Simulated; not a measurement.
**AlIr under changes of volume**

One of the cells (13.427 Å³/atom); the others are scaled copies at fixed shape and fractional positions:

```
Ir Al
1.0
     2.99455    0.00000    0.00000
     0.00000    2.99455    0.00000
     0.00000    0.00000    2.99455
Ir Al
1 1
Direct
  0.50000 0.50000 0.50000
  0.00000 0.00000 0.00000
```

The cell comes from a database or a generator and needn't be the stable form of this composition.

| Item | Value |
| --- | --- |
| Program | unnamed code |
| Functional | PBEsol |
| Potentials or basis | built-in PAW |
| Cutoff | 420 eV (not typed: the program's choice for these potentials) |
| k mesh | 9 × 9 × 9 |
| Occupations | fermi-dirac, width 0.05 eV |
| Spin | no spin polarisation |

```tsv
volume (Å³/atom)	energy over the lowest point (meV/atom)	pressure (GPa)
12.621	32.97	15.7
12.890	12.25	9.3
13.158	1.62	3.6
13.427	0.00	-1.5
13.695	6.42	-6.0
13.964	?	?
14.232	40.09	-13.7
```

What does the run at 13.964 Å³/atom give?

Energy over the lowest point 20.05 meV/atom; pressure -10.1 GPa.

Worked out: A Birch-Murnaghan fit of order 3 (a polynomial in V^(-2/3)) to the other rows has its minimum at 13.34 Å³/atom with B0 = V·E''(V) = 247 GPa and B' = 4.6. It gives 20.06 meV/atom at 13.964 Å³/atom, against the run's 20.05, and -dE/dV = -10.1 GPa, against -10.1.

Energies are extrapolated to zero smearing.

Caveats: the PAW data sets come from PBE, with cores solved anew for the run's functional, which leaves a small shift of forces and pressure.

Time and hardware: 7 timed runs behind this (PBEsol single point; inputs of 2 atoms) took 0.97 to 1.7 s of wall time each (median 1.2 s), on one thread of Intel Xeon at 2.3 GHz. Launch command: `dft run input.yaml --threads 1 --pin off --max-ram 3584MiB --backend cpu --events-out ev --progress --plain --runs-dir out`. The hosts were shared, so the times are rough. The program was a development build.
